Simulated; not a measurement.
**NaH4ClO2 — ²³Na NMR of the central transition**

Cell: a Materials Project structure (computed, not necessarily an observed phase), atoms as given.

```yaml
crystal:
  lattice:
    - [6.46174, 0.00000, 0.00000]
    - [0.00000, 10.18512, 0.00000]
    - [-2.76984, 0.00000, 5.99480]
  atoms:
    - { symbol: Na, position: [0.02774, 0.83177, 0.45462] }
    - { symbol: Na, position: [0.97226, 0.33177, 0.04538] }
    - { symbol: Na, position: [0.97226, 0.16823, 0.54538] }
    - { symbol: Na, position: [0.02774, 0.66823, 0.95462] }
    - { symbol: H, position: [0.77599, 0.59046, 0.22146] }
    - { symbol: H, position: [0.22401, 0.09046, 0.27854] }
    - { symbol: H, position: [0.22401, 0.40954, 0.77854] }
    - { symbol: H, position: [0.77599, 0.90954, 0.72146] }
    - { symbol: H, position: [0.63734, 0.70212, 0.06448] }
    - { symbol: H, position: [0.36266, 0.20212, 0.43552] }
    - { symbol: H, position: [0.36266, 0.29788, 0.93552] }
    - { symbol: H, position: [0.63734, 0.79788, 0.56448] }
    - { symbol: H, position: [0.38138, 0.47632, 0.24860] }
    - { symbol: H, position: [0.61862, 0.97632, 0.25140] }
    - { symbol: H, position: [0.61862, 0.52368, 0.75140] }
    - { symbol: H, position: [0.38138, 0.02368, 0.74860] }
    - { symbol: H, position: [0.25333, 0.53921, 0.38181] }
    - { symbol: H, position: [0.74667, 0.03921, 0.11819] }
    - { symbol: H, position: [0.74667, 0.46079, 0.61819] }
    - { symbol: H, position: [0.25333, 0.96079, 0.88181] }
    - { symbol: Cl, position: [0.29502, 0.88538, 0.20909] }
    - { symbol: Cl, position: [0.70498, 0.38538, 0.29091] }
    - { symbol: Cl, position: [0.70498, 0.11462, 0.79091] }
    - { symbol: Cl, position: [0.29502, 0.61462, 0.70909] }
    - { symbol: O, position: [0.79180, 0.68036, 0.17294] }
    - { symbol: O, position: [0.20820, 0.18036, 0.32706] }
    - { symbol: O, position: [0.20820, 0.31964, 0.82706] }
    - { symbol: O, position: [0.79180, 0.81964, 0.67294] }
    - { symbol: O, position: [0.23109, 0.50886, 0.23203] }
    - { symbol: O, position: [0.76891, 0.00886, 0.26798] }
    - { symbol: O, position: [0.76891, 0.49114, 0.76797] }
    - { symbol: O, position: [0.23109, 0.99114, 0.73203] }
```

Sites (sets of like atoms) are named by element and the number of their first atom in this list.

Level of theory: DFT, PBE, plane waves and PAW, scalar-relativistic, 420 eV cutoff, Γ-centred 4×3×4 k-points, Fermi–Dirac smearing 0.02 eV.

²³Na has I = 3/2 and Q = 104.0 mb (Pyykkö 2018); at 11.7 T its Larmor frequency is ν₀ = 131.8 MHz. Only the quadrupole interaction is simulated: positions count from each site's isotropic chemical shift, and J coupling is left out, as are shift anisotropy and dipolar coupling, which fast spinning averages.

Task: Give C_Q, η, the quadrupolar product P_Q = |C_Q|(1 + η²/3)^½, the second-order isotropic shift and the breadth of the pattern (fast magic-angle spinning) for each Na site.

Result: 

| site | first shell | C_Q (MHz) | η | P_Q (MHz) | δ_QIS (ppm) | breadth (kHz) |
| --- | --- | --- | --- | --- | --- | --- |
| Na | 4 O at 2.39–2.50 Å, 2 Cl at 2.87 Å | -1.68 | 0.56 | 1.76 | -4.47 | 1.37 |

δ_QIS = −(ν_Q²/30ν₀²)[I(I+1) − 3/4](1 + η²/3) × 10⁶ ppm with ν_Q = 3|C_Q|/[2I(2I−1)]; it falls as 1/B₀² in ppm, and the breadth as 1/B₀ in kHz.

Run time: the run behind this (32 atoms in its input) took 92 s on one thread of Arm Neoverse V1. Command: `dft run input.yaml --threads 1 --pin off --max-ram 2560MiB --backend cpu --events-out ev --progress --plain --runs-dir out`. The host was shared, and the program was a development build.
